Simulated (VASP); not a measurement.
CsAu, 2 atoms in the cell. The structure is cubic, space group Pm-3m (No. 221). Conventional cell: a = 4.373 Å, b = 4.373 Å, c = 4.373 Å, α = 90.00°, β = 90.00°, γ = 90.00°. Around Cs (site symmetry m-3m) lie 8 Au at 3.79 Å. Around Au (site symmetry m-3m) lie 8 Cs at 3.79 Å. 

- Program: VASP 6.6.1
- Task: single point
- Functional: PBE
- Potentials or basis: VASP PAW PBE potentials, release 64 (Cs_sv, Au)
- Cutoff: 520 eV
- k mesh: 6 × 6 × 6
- Occupations: gaussian, width 0.02 eV
- Spin: no spin polarisation
- Dipole correction: no
- Further INCAR settings: ALGO = Fast; EDIFF = 1e-06; NBANDS = 17

Potentials or basis: VASP PAW PBE potentials, release 64 (Cs_sv, Au).

Launch:

```sh
$ cat potpaw_PBE.64/Cs_sv/POTCAR potpaw_PBE.64/Au/POTCAR > POTCAR
$ mpirun -np 1 vasp_std > vasp.out
```

Hardware: 1 thread of Intel(R) Xeon(R) 6975P-C (Granite Rapids), on a shared host.

Problem. How long does it take, and how much memory?

Solution. Wall time 11 s on 1 thread of Intel(R) Xeon(R) 6975P-C (Granite Rapids), on a shared host, peak memory 0.21 GiB. Counts: scf iterations 13, k points 20.
